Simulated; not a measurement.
# Settings compared: Cs₂LiYCl₆

The command:

```bash
dft run input.yaml --threads 1 --pin off --max-ram 2560MiB --backend cpu --events-out ev --progress --plain --runs-dir out
```

Input:

```yaml
crystal:
  lattice:
    - [0.0, 5.216065, 5.216065]
    - [5.216065, 0.0, 5.216065]
    - [5.216065, 5.216065, 0.0]
  atoms:
    - { symbol: "Y", position: [0.0, 0.0, 0.0] }
    - { symbol: Cl, position: [0.74954, 0.25046, 0.25046] }
    - { symbol: Cl, position: [0.25046, 0.74954, 0.25046] }
    - { symbol: Cl, position: [0.25046, 0.74954, 0.74954] }
    - { symbol: Cl, position: [0.74954, 0.25046, 0.74954] }
    - { symbol: Cl, position: [0.25046, 0.25046, 0.74954] }
    - { symbol: Cl, position: [0.74954, 0.74954, 0.25046] }
    - { symbol: Li, position: [0.5, 0.5, 0.5] }
    - { symbol: Cs, position: [0.25, 0.25, 0.25] }
    - { symbol: Cs, position: [0.75, 0.75, 0.75] }
  symmetry: { tolerance: 0.0003 }
kpoints:
  mp_grid: { grid: [3, 3, 3], shift: [0, 0, 0] }
magnetization:
  spin_polarized: false
scf:
  occupations: { method: fermi_dirac }
hamiltonian:
  pseudopotentials: { kind: paw }
  xc: pbe
basis:
  ecutwfc: 420
output:
  forces: true
  stress: true
  eigenvalues: true
  write_density: true
  write_potential: true
  elf: true
  volumetric_format: npy
```

Origin of the cell: a database entry, scaled a little.

The smearing width isn't typed, so it takes its default of 0.1 eV.

Output of this run (shortened):

```
SCF iter   1: F=—  HF=-21893.317726 eV  Δρ=2.08e-4  dr2=6.94e-5
SCF iter   2: F=—  HF=-21893.317568 eV  Δρ=1.22e-4  dr2=3.09e-5
SCF iter   3: F=—  HF=-21893.317596 eV  Δρ=4.50e-5  dr2=7.98e-6
SCF iter   4: F=—  HF=-21893.317601 eV  Δρ=1.63e-5  dr2=6.77e-7
SCF iter   5: F=-21893.317602 eV  HF=-21893.317602 eV  Δρ=2.86e-6  dr2=1.93e-8
SCF iter   6: F=-21893.317602 eV  HF=-21893.317602 eV  Δρ=5.71e-7  dr2=1.13e-9
SCF 1 converged in 6 iterations: F = -21893.317602 eV  dr2 = 1.13e-9
SCF converged after 6 iterations
Free energy (F): -21893.317602 eV
Harris-Foulkes:  -21893.317602 eV  (|F-HF|=8.73e-11)
Internal energy: -21893.317602 eV  (E = F + TS)
E sigma→0 (E₀):  -21893.317602 eV
Fermi energy:    5.111963 eV
--- Per-component energies (eV) ---
  E_band       = -435.167068
  E_kinetic    = 1583.241605
  E_local      = -2868.731817  (includes V_loc(G=0)·N_el)
  E_nonlocal   = 247.227859
  E_hartree    = 948.187580
  E_xc         = -1180.594959
  E_vxc        = -1204.570874  (∫ρ·V_xc dr)
  E_paw        = -16935.702417  (= ΣΔE_a)
  E_vpaw       = -88.709708  (= ΣTr[D̂ρ^β])
  E_aug_tail   = 0.000547  (compensation charges beyond the density's cutoff)
  E_ewald      = -3686.946000
  E_smearing   = -0.000000  (= −TS)
  Σ components = -21893.317602   (vs F -21893.317602, Δ=0.00e0)
--- Forces (eV/Å), atoms counted from 1 ---
  atom   1  Y      0.000000    -0.000000     0.000000
  atom   2  Cl     0.162106     0.000000     0.000000
  atom   3  Cl     0.000000     0.162106    -0.000000
  atom   4  Cl    -0.162106     0.000000    -0.000000
  atom   5  Cl    -0.000000    -0.162106     0.000000
  atom   6  Cl    -0.000000     0.000000     0.162106
  atom   7  Cl     0.000000     0.000000    -0.162106
  atom   8  Li     0.000000    -0.000000     0.000000
  atom   9  Cs     0.000000     0.000000     0.000000
  atom  10  Cs     0.000000    -0.000000     0.000000
  max |Σ_I F_I| component: 2.80e-17 eV/Å
--- Stress (GPa, compression-positive) ---
        1.470864       0.000000       0.000000
       -0.000000       1.470864       0.000000
       -0.000000       0.000000       1.470864
  P = ⅓ Tr σ = 1.4709 GPa (14.709 kbar)
```

The same input was run again with these changes:

1. `basis.ecutwfc` 420 → "200 eV"
2. `scf.mixing.preconditioner` default → local_kerker
3. `scf.occupations.method` fermi_dirac → methfessel_paxton; `scf.occupations.width` default → 0.01; `basis.ecutrho_ratio` default → 6
4. `accuracy` default → low; `basis.ecutwfc` 420 → "51.4 Ry"

| run | end | SCF iterations | P (GPa) | max force component (eV/Å) | moment (μB) | ΔE(σ→0) (meV/atom) |
| --- | --- | --- | --- | --- | --- | --- |
| base | converged | 6 | 1.47 | 0.162 | – | 0 |
| 1 | converged | 7 | 1.84 | 0.206 | – | 339.13 |
| 2 | converged | 6 | 1.47 | 0.162 | – | 0.00 |
| 3 | converged | 5 | 1.47 | 0.162 | – | 0.00 |
| 4 | converged | 6 | 1.47 | 0.162 | – | -0.12 |

Energies are compared only where functional, datasets, charge and starting cell are the same.

Not properties of the system: run 1 (too coarse or loose: `basis.ecutwfc` = "200 eV").

Run 1: the cutoff lies below the datasets' advice.

The base run ran for 6 s on 1 thread of Arm Neoverse V1 (shared host), peak memory 0.5 GiB, from the program's own first density.
